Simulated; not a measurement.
# EuMn2As2 (P-3m1): further runs, part 2 of 2

The steps go on from the part before.

### 3 Band structure, r2SCAN, non-collinear spin, ferromagnetic start, spin-orbit coupling

Input file input.yaml:

```yaml
crystal:
  lattice:
    - [4.287, 0.0, 0.0]
    - [-2.1435, 3.712650906, 0.0]
    - [0.0, 0.0, 7.225]
  atoms:
    - { symbol: Eu, position: [0.0, 0.0, 0.0], spin: 7.0, spin_axis: [0.0, 0.0, 7.0] }
    - { symbol: As, position: [0.6666666667, 0.3333333333, 0.74] }
    - { symbol: As, position: [0.3333333333, 0.6666666667, 0.26] }
    - { symbol: Mn, position: [0.6666666667, 0.3333333333, 0.38], spin: 4.0, spin_axis: [0.0, 0.0, 4.0] }
    - { symbol: Mn, position: [0.3333333333, 0.6666666667, 0.62], spin: 4.0, spin_axis: [0.0, 0.0, 4.0] }
hamiltonian:
  xc: r2scan
  pseudopotentials: { kind: paw_fr }
magnetization:
  noncollinear: true
  spin_orbit: true
kpoints:
  mp_grid: { grid: [5, 5, 3] }
  band_path:
    path:
      - [[0.0, 0.0, 0.0], [0.5, 0.0, 0.0], [0.3333333333, 0.3333333333, 0.0], [0.0, 0.0, 0.0], [0.0, 0.0, 0.5], [0.5, 0.0, 0.5], [0.3333333333, 0.3333333333, 0.5], [0.0, 0.0, 0.5]]
      - [[0.5, 0.0, 0.5], [0.5, 0.0, 0.0]]
      - [[0.3333333333, 0.3333333333, 0.0], [0.3333333333, 0.3333333333, 0.5]]
    npoints: 14
scf:
  occupations: { method: fermi_dirac, width: 0.05 }
  n_extra_bands: 12
output:
  forces: true
  stress: true
  eigenvalues: true
  fatbands: true
```

Potentials or basis: built-in PAW.

The run is started by

```sh
$ dft run input.yaml --threads 2 --pin off --max-ram 5632MiB --backend cpu --events-out ev --progress --plain --runs-dir out
```

Standard output:

```text
Warning: RAYON_NUM_THREADS=2 ignored (pool sized by the plan → 2); use --threads N
[... 123 lines left out ...]
  k-point 2: bands = ["-74.7169", "-74.7123", "-68.7816", "-68.7761", "-42.6850", "-42.6689", "-42.2967", "-42.2811", "-41.7894", "-41.7722", "-36.6461", "-36.6261", "-36.2610", "-36.2421", "-35.8838", "-35.8626", "-31.6951", "-28.0507", "-25.2792", "-25.2792", "-25.2786", "-25.2786", "-25.2774", "-25.2773", "-25.2765", "-25.2764", "-24.5532", "-24.5531", "-24.5530", "-24.5529", "-24.5488", "-24.5486", "-24.5478", "-24.5475", "-24.5454", "-24.5454", "-24.5446", "-24.5445", "-12.0246", "-11.2304", "-8.7563", "-7.4531", "-6.8406", "-6.2363", "-0.9953", "-0.8358", "-0.1893", "-0.0587", "5.7046", "6.1213", "6.1353", "6.2168", "6.4447", "6.4558", "6.5693", "6.9632", "7.0523", "7.3700", "7.5268", "7.6070", "7.7252", "7.9409", "8.4472", "8.5835", "8.6343", "8.7803", "9.4648", "9.6725", "10.1548", "10.2946", "10.4939", "10.5546", "10.6324", "10.7790", "10.8522", "11.1143", "11.1763", "11.4142", "11.5937", "11.9770", "12.5982", "12.6159", "12.6898", "12.7257", "12.9081", "13.1721", "13.5770", "13.7545", "13.8673"]
  k-point 11: bands = ["-74.7151", "-74.7140", "-68.7795", "-68.7781", "-42.6794", "-42.6755", "-42.2908", "-42.2868", "-41.7831", "-41.7788", "-36.6394", "-36.6345", "-36.2539", "-36.2491", "-35.8761", "-35.8708", "-31.6904", "-28.0438", "-25.2793", "-25.2789", "-25.2787", "-25.2784", "-25.2774", "-25.2772", "-25.2766", "-25.2763", "-24.5532", "-24.5530", "-24.5528", "-24.5528", "-24.5489", "-24.5486", "-24.5479", "-24.5474", "-24.5453", "-24.5452", "-24.5444", "-24.5443", "-12.0687", "-11.2291", "-8.8508", "-7.5099", "-6.7894", "-6.3750", "-0.2869", "-0.2015", "-0.0856", "0.0186", "5.4726", "5.7690", "6.3161", "6.4974", "6.5268", "6.6583", "6.7477", "6.8624", "6.9382", "7.0510", "7.3843", "7.4321", "7.4975", "7.7303", "7.8245", "7.8930", "7.9914", "8.3193", "8.4919", "8.7485", "9.4724", "9.7462", "10.3417", "10.4887", "10.5719", "10.6523", "10.7439", "10.8501", "10.9042", "11.0994", "11.5922", "11.7137", "11.8157", "12.4936", "12.6891", "12.8468", "12.9153", "13.0825", "13.2200", "13.9269", "14.1305"]
```

Wall time 7.4 min (2 threads of Intel Xeon Platinum 8375C at 2.90GHz (Ice Lake), shared host); peak memory 2.1 GiB.

What came out:

```
Free energy            : -26295.1322 eV
Pressure               : -0.6 GPa
Largest force          : 0.301 eV/Å
Band gap on the k mesh : none (metal or under the smearing width)
Net moment             : 16.25 μB per cell
Absolute moment        : 16.44 μB per cell
```

Forces on the atoms (eV/Å):
```
Eu   0.000  0.000  0.000
As   0.000  0.000  0.082
As   0.000  0.000 -0.082
Mn   0.000  0.000 -0.301
Mn   0.000  0.000  0.301
```

Levels at the corners of the path, in eV from the Fermi level:
```csv
point,band 75,band 76,band 77,band 78,band 79,band 80
Γ,0.45,0.46,0.64,0.72,0.80,0.86
M,-0.44,-0.34,-0.27,-0.19,0.55,0.64
K,-0.39,-0.28,-0.23,-0.11,0.52,0.80
Γ,0.45,0.46,0.64,0.72,0.80,0.86
A,-0.24,0.15,0.21,0.70,0.74,1.32
L,-0.27,-0.14,0.03,0.16,0.23,0.46
H,-0.38,-0.27,-0.23,0.02,0.55,0.56
A,-0.24,0.15,0.21,0.70,0.74,1.32
L,-0.27,-0.14,0.03,0.16,0.23,0.46
M,-0.44,-0.34,-0.27,-0.19,0.55,0.64
K,-0.39,-0.28,-0.23,-0.11,0.52,0.80
H,-0.38,-0.27,-0.23,0.02,0.55,0.56
```

Moments on the atoms (μB; x, y, z):
```
Eu  0.00 0.00 6.44
As  0.00 0.00 0.04
As  0.00 0.00 0.04
Mn  0.00 0.00 4.01
Mn  0.00 0.00 4.01
```

Caveat: the magnetic or orbital state may not be the lowest; without U or exact exchange the f levels are misplaced, which can close gaps and shift moments and volumes; only a ferromagnetic start was run, and an antiferromagnetic order may lie lower in energy; the PAW data sets come from PBE, with cores solved anew for the run's functional, which leaves a small shift of forces and pressure. The state reached can hang on the start; a lower one may exist.
